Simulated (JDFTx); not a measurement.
# MgSe (Fm-3m) in JDFTx: equation of state, part 2 of 2

JDFTx 1.7.0 (patched build).

**4. Equation of state, PBE, 19.84 Å³/atom (volume scaled by 0.98)**

The input, MgSe.in:

```
lattice \
    0.0000000000     5.1158807423     5.1158807423 \
    5.1158807423     0.0000000000     5.1158807423 \
    5.1158807423     5.1158807423     0.0000000000
coords-type Lattice
ion Se     0.5000000000     0.5000000000     0.5000000000 1
ion Mg     0.0000000000     0.0000000000     0.0000000000 1

ion-species pseudo/Se.upf
ion-species pseudo/Mg.upf
elec-cutoff 43
elec-ex-corr gga-PBE
kpoint-folding 8 8 8
elec-smearing Fermi 0.0018374661
elec-n-bands 19
electronic-SCF nIterations 100 energyDiffThreshold 1e-08
electronic-minimize nIterations 30 energyDiffThreshold 1e-7
forces-output-coords Cartesian

dump-name run.$VAR
dump End Ecomponents EigStats BandEigs Kpoints Forces Stress ElecDensity Dtot KEdensity
```

Potentials or basis: PseudoDojo-SR-PBE-0.5-standard.

Launch:

```console
jdftx -c 1 -i MgSe.in -o MgSe.out
```

The program printed:

```text
*************** JDFTx 1.7.0 (patched build) ***************

[... 9 lines left out ...]
---------- Initializing the Grid ----------
R =
[            0      5.11588      5.11588  ]
[      5.11588            0      5.11588  ]
[      5.11588      5.11588            0  ]
unit cell volume = 267.788
G =
[  -0.614086   0.614086   0.614086  ]
[   0.614086  -0.614086   0.614086  ]
[   0.614086   0.614086  -0.614086  ]
Minimum fftbox size, Smin = [  44  44  44  ]
Chosen fftbox size, S = [  48  48  48  ]

---------- Exchange Correlation functional ----------
Initalized PBE GGA exchange.
Initalized PBE GGA correlation.

---------- Setting up pseudopotentials ----------
Width of ionic core gaussian charges (only for fluid interactions / plotting) set to 0

Reading pseudopotential file 'pseudo/Se.upf':
  'Se' pseudopotential, 'PBE' functional
  Generated using ONCVPSP code by D. R. Hamann
  16 valence electrons, 3 orbitals, 6 projectors, 1001 radial grid points, with lMax = 2
    3D    l: 2   occupation: 10.0   eigenvalue: -1.952304
    4S    l: 0   occupation:  2.0   eigenvalue: -0.635300
    4P    l: 1   occupation:  4.0   eigenvalue: -0.239292
  Core radius for overlap checks: 1.83 bohrs.

Reading pseudopotential file 'pseudo/Mg.upf':
  'Mg' pseudopotential, 'PBE' functional
  Generated using ONCVPSP code by D. R. Hamann
  10 valence electrons, 3 orbitals, 4 projectors, 1001 radial grid points, with lMax = 1
    2S    l: 0   occupation:  2.0   eigenvalue: -2.934267
    2P    l: 1   occupation:  6.0   eigenvalue: -1.713025
    3S    l: 0   occupation:  2.0   eigenvalue: -0.172924
  Core radius for overlap checks: 1.50 bohrs.

Initialized 2 species with 2 total atoms.

Folded 1 k-points by 8x8x8 to 512 k-points.

---------- Setting up k-points, bands, fillings ----------
Reduced to 29 k-points under symmetry.
Computing the number of bands and number of electrons
Calculating initial fillings.
nElectrons:  26.000000   nBands: 19   nStates: 29

----- Setting up reduced wavefunction bases (one per k-point) -----
average nbasis = 3605.064 , ideal nbasis = 3606.516

---------- Setting up ewald sum ----------
Optimum gaussian width for ewald sums = 2.323545 bohr.
Real space sum over 1331 unit cells with max indices [  5  5  5  ]
Reciprocal space sum over 2197 terms with max indices [  6  6  6  ]

---------- Allocating electronic variables ----------
Initializing wave functions:  linear combination of atomic orbitals
Note: number of bands (19) exceeds available atomic orbitals (14)
Se pseudo-atom occupations:   s ( 2 )  p ( 4 )  d ( 10 )
Mg pseudo-atom occupations:   s ( 2 2 )  p ( 6 )
	FillingsUpdate:  mu: +0.377822180  nElectrons: 26.000000
LCAOMinimize: Iter:   0  F: -170.7807451652618340  |grad|_K:  2.199e-03  alpha:  1.000e+00
	FillingsUpdate:  mu: +0.364068319  nElectrons: 26.000000
LCAOMinimize: Iter:   1  F: -170.7976582872611004  |grad|_K:  4.208e-05  alpha:  6.378e-01  linmin: -4.554e-02  cgtest:  1.856e-01
LCAOMinimize: Encountered beta<0, resetting CG.
	FillingsUpdate:  mu: +0.364056938  nElectrons: 26.000000
LCAOMinimize: Iter:   2  F: -170.7976668722751299  |grad|_K:  4.240e-06  alpha:  9.262e-01  linmin: -1.648e-04  cgtest:  4.149e-03
	FillingsUpdate:  mu: +0.364082128  nElectrons: 26.000000
LCAOMinimize: Iter:   3  F: -170.7976669352956378  |grad|_K:  5.210e-07  alpha:  6.697e-01  linmin: -1.677e-05  cgtest: -3.260e-03
	FillingsUpdate:  mu: +0.364080668  nElectrons: 26.000000
LCAOMinimize: Iter:   4  F: -170.7976669366128988  |grad|_K:  9.099e-09  alpha:  9.293e-01  linmin:  6.697e-03  cgtest: -5.554e-02
LCAOMinimize: Converged (|Delta F|<1.000000e-06 for 2 iters).

-------- Electronic minimization -----------
Will mix electronic density at each iteration.
	FillingsUpdate:  mu: +0.364080668  nElectrons: 26.000000
	FillingsUpdate:  mu: +0.350925969  nElectrons: 26.000000
SCF: Cycle:  0   F: -170.845177287635522   dF: -4.751e-02   |Residual|: 7.314e-02   |deigs|: 1.698e-01
	FillingsUpdate:  mu: +0.344189735  nElectrons: 26.000000
SCF: Cycle:  1   F: -170.852908202726752   dF: -7.731e-03   |Residual|: 2.602e-02   |deigs|: 2.522e-02
	FillingsUpdate:  mu: +0.340964013  nElectrons: 26.000000
SCF: Cycle:  2   F: -170.854019918214703   dF: -1.112e-03   |Residual|: 6.157e-03   |deigs|: 1.319e-02
	FillingsUpdate:  mu: +0.341417027  nElectrons: 26.000000
SCF: Cycle:  3   F: -170.854023409122988   dF: -3.491e-06   |Residual|: 1.287e-03   |deigs|: 2.004e-03
	FillingsUpdate:  mu: +0.341362162  nElectrons: 26.000000
SCF: Cycle:  4   F: -170.854025028667053   dF: -1.620e-06   |Residual|: 7.327e-04   |deigs|: 4.188e-04
	FillingsUpdate:  mu: +0.341414317  nElectrons: 26.000000
SCF: Cycle:  5   F: -170.854025186392363   dF: -1.577e-07   |Residual|: 2.045e-04   |deigs|: 1.895e-04
	FillingsUpdate:  mu: +0.341400006  nElectrons: 26.000000
SCF: Cycle:  6   F: -170.854025220456577   dF: -3.406e-08   |Residual|: 1.367e-04   |deigs|: 7.324e-05
	FillingsUpdate:  mu: +0.341403996  nElectrons: 26.000000
SCF: Cycle:  7   F: -170.854025227112515   dF: -6.656e-09   |Residual|: 2.530e-05   |deigs|: 6.146e-05
	FillingsUpdate:  mu: +0.341402198  nElectrons: 26.000000
SCF: Cycle:  8   F: -170.854025228423666   dF: -1.311e-09   |Residual|: 8.783e-06   |deigs|: 4.090e-05
SCF: Converged (|Delta E|<1.000000e-08 for 2 iters).

Setting wave functions to eigenvectors of Hamiltonian

# Stress tensor in Cartesian coordinates [Eh/a0^3]:
[ -0.000120754            0            0  ]
[            0 -0.000120754            0  ]
[            0            0 -0.000120754  ]

# Ionic positions in lattice coordinates:
ion Se   0.500000000000000   0.500000000000000   0.500000000000000 1
ion Mg   0.000000000000000   0.000000000000000   0.000000000000000 1

# Forces in Cartesian coordinates:
force Se  -0.000000000000000   0.000000000000000   0.000000000000000 1
force Mg   0.000000000000000   0.000000000000000  -0.000000000000000 1

# Energy components:
   Eewald =      -96.8027560316576796
       EH =       53.8482951730963393
     Eloc =     -146.8422247971318200
      Enl =      -71.0738656315201780
      Exc =      -32.2144113962592940
 Exc_core =        9.8683992084616747
       KE =      112.3625382465997404
-------------------------------------
     Etot =     -170.8540252284112739
       TS =        0.0000000000123887
-------------------------------------
        F =     -170.8540252284236658

IonicMinimize: Iter:   0  F: -170.854025228423666  |grad|_K:        nan
IonicMinimize: None of the convergence criteria satisfied after 0 iterations.

#--- Lowdin population analysis ---
# oxidation-state Se -1.258
# oxidation-state Mg +1.418

Dumping 'run.eigStats' ...
	eMin: -2.462901 at state 0 ( [ +0.000000 +0.000000 +0.000000 ] spin 0 )
	HOMO: +0.306613 at state 0 ( [ +0.000000 +0.000000 +0.000000 ] spin 0 )
	mu  : +0.341402
	LUMO: +0.374589 at state 20 ( [ +0.000000 +0.500000 +0.500000 ] spin 0 )
	eMax: +0.843989 at state 18 ( [ +0.000000 +0.375000 +0.500000 ] spin 0 )
	HOMO-LUMO gap: +0.067976
	Optical gap  : +0.100532 at state 0 ( [ +0.000000 +0.000000 +0.000000 ] spin 0 )
Done!
[note: mu as printed may lie anywhere between the filled and the empty levels]
```

Results:

```
Free energy            : -4649.1749 eV
Pressure               : 3.6 GPa
Band gap on the k mesh : 1.85 eV, indirect (least direct gap 2.74 eV)
Loewdin charges        : Se -1.26; Mg +1.42 e
```

Caveat: the empty levels aren't tightly converged.

**5. Equation of state, PBE, 20.25 Å³/atom**

MgSe.in: that of step 4 with these lines changed.

```diff
@@ -1,5 +1,5 @@
 lattice \
-    0.0000000000     5.1158807423     5.1158807423 \
-    5.1158807423     0.0000000000     5.1158807423 \
-    5.1158807423     5.1158807423     0.0000000000
+    0.0000000000     5.1504485527     5.1504485527 \
+    5.1504485527     0.0000000000     5.1504485527 \
+    5.1504485527     5.1504485527     0.0000000000
 coords-type Lattice
```

Launch:

```console
jdftx -c 1 -i MgSe.in -o MgSe.out
```

Hardware: 1 thread of Arm Neoverse V1, shared host.

The run converged. Its results:

* Free energy: -4649.1891 eV
* Pressure: 2.1 GPa
* Band gap on the k mesh: 1.82 eV, indirect (least direct gap 2.60 eV)
* Loewdin charges: Se -1.25; Mg +1.42 e

Caveat: the empty levels aren't tightly converged.

**6. Equation of state, PBE, 20.65 Å³/atom (volume scaled by 1.02)**

MgSe.in: that of step 5 with these lines changed.

```diff
@@ -1,5 +1,5 @@
 lattice \
-    0.0000000000     5.1504485527     5.1504485527 \
-    5.1504485527     0.0000000000     5.1504485527 \
-    5.1504485527     5.1504485527     0.0000000000
+    0.0000000000     5.1845584775     5.1845584775 \
+    5.1845584775     0.0000000000     5.1845584775 \
+    5.1845584775     5.1845584775     0.0000000000
 coords-type Lattice
```

Potentials or basis: PseudoDojo-SR-PBE-0.5-standard.

Launch:

```console
jdftx -c 1 -i MgSe.in -o MgSe.out
```

The run converged. Its results:

* Free energy: -4649.1964 eV
* Pressure: 0.8 GPa
* Band gap on the k mesh: 1.78 eV, indirect (least direct gap 2.47 eV)
* Loewdin charges: Se -1.25; Mg +1.41 e

Caveat: the empty levels aren't tightly converged.

**7. Equation of state, PBE, 21.06 Å³/atom (volume scaled by 1.04)**

MgSe.in: that of step 6 with these lines changed.

```diff
@@ -1,5 +1,5 @@
 lattice \
-    0.0000000000     5.1845584775     5.1845584775 \
-    5.1845584775     0.0000000000     5.1845584775 \
-    5.1845584775     5.1845584775     0.0000000000
+    0.0000000000     5.2182253850     5.2182253850 \
+    5.2182253850     0.0000000000     5.2182253850 \
+    5.2182253850     5.2182253850     0.0000000000
 coords-type Lattice
```

Launch:

```console
jdftx -c 1 -i MgSe.in -o MgSe.out
```

Results (log left out):

```
Free energy            : -4649.1973 eV
Pressure               : -0.4 GPa
Band gap on the k mesh : 1.75 eV, indirect (least direct gap 2.34 eV)
Loewdin charges        : Se -1.25; Mg +1.41 e
```

Caveat: the empty levels aren't tightly converged.

**8. Equation of state, PBE, 21.46 Å³/atom (volume scaled by 1.06)**

MgSe.in: that of step 7 with these lines changed.

```diff
@@ -1,5 +1,5 @@
 lattice \
-    0.0000000000     5.2182253850     5.2182253850 \
-    5.2182253850     0.0000000000     5.2182253850 \
-    5.2182253850     5.2182253850     0.0000000000
+    0.0000000000     5.2514633855     5.2514633855 \
+    5.2514633855     0.0000000000     5.2514633855 \
+    5.2514633855     5.2514633855     0.0000000000
 coords-type Lattice
```

Launch:

```console
jdftx -c 1 -i MgSe.in -o MgSe.out
```

Hardware: 1 thread of Arm Neoverse V1, shared host.

Results (log left out):

```
Free energy            : -4649.1925 eV
Pressure               : -1.5 GPa
Band gap on the k mesh : 1.72 eV, indirect (least direct gap 2.22 eV)
Loewdin charges        : Se -1.25; Mg +1.41 e
```

Caveat: the empty levels aren't tightly converged.

**9. Equation of state, PBE**

Potentials or basis: PseudoDojo-SR-PBE-0.5-standard.

No new run: the results of the series are fitted here.

What came out:

```
Equilibrium volume                      : 20.91 Å³/atom
Bulk modulus                            : 61 GPa
Pressure derivative of the bulk modulus : 4.1
```

Energy against volume, from the lowest point:
```
volume (Å³/atom)  energy (meV/atom)
          19.031              37.46
          19.436              22.20
          19.841              11.20
          20.246               4.06
          20.651               0.44
          21.056               0.00
          21.461               2.41
```

Caveat: the empty levels aren't tightly converged. PBE usually gives volumes a little too large and moduli too small.
